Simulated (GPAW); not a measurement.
Runs of GPAW 26.7.0 on PtS. It takes space group P4_2/mmc (No. 131, tetragonal). Conventional cell: a = 3.494 Å, b = 3.494 Å, c = 6.116 Å, α = 90.00°, β = 90.00°, γ = 90.00°. Pt (site symmetry mmm) is surrounded by 4 S at 2.32 Å. S (site symmetry -4m2) is surrounded by 4 Pt at 2.32 Å. The cell comes from a database or a generator and needn't be the stable form of this composition.

```tsv
task	level	potentials or basis	k mesh	cutoff (eV)	smearing	maxiter	convergence	response ecut	response k mesh	response bands	gap on the mesh (eV)	pressure (GPa)
single point	PBE	GPAW PAW data sets (gpaw-data 1.2.1), pw	6 × 6 × 4	450	fermi-dirac 0.05 eV	120	default	-	-	-	0.38	(a)
dielectric tensor	PBEsol	PAW data sets generated in the run's folder for this functional, pw	6 × 6 × 3	500	fermi-dirac 0.001 eV	150	-	80 eV	6 × 6 × 3	62	0.34	-
single point	PBE	GPAW PAW data sets (gpaw-data 1.2.1), pw	6 × 6 × 3	500	fermi-dirac 0.05 eV	120	default	-	-	-	0.38	2.9
dielectric tensor	RPBE	the program's PAW data sets (release 1.2.1) made for this functional, pw	6 × 6 × 3	500	fermi-dirac 0.001 eV	150	-	80 eV	6 × 6 × 3	62	0.41	-
```

Alike in all rows: no spin polarisation; cell as given.

Question: Estimate the missing entries.

Answer: (a) 2.7.

Caveats: spin-orbit coupling is left out, which moves the levels of the heavy elements; an odd mesh through Γ misses points on the zone boundary, where band edges often lie (some runs); the cutoff is short for stress and forces, so pressures can be off by a GPa or more (some runs); the gap is small at this level, which inflates the dielectric constant (some runs); the long-wavelength limit can be off by several per cent where d states take part (some runs).

A k mesh can miss the band edges, and the runs leave out spin-orbit coupling on Pt.

Time and hardware: 4 timed runs behind this (inputs of 4 atoms) took 43 s to 4.5 min of wall time each, on one thread of AMD EPYC 7R43 (Zen 3) or Intel Xeon at 2.5 GHz (Skylake/Cascade Lake). The hosts were shared with other jobs.
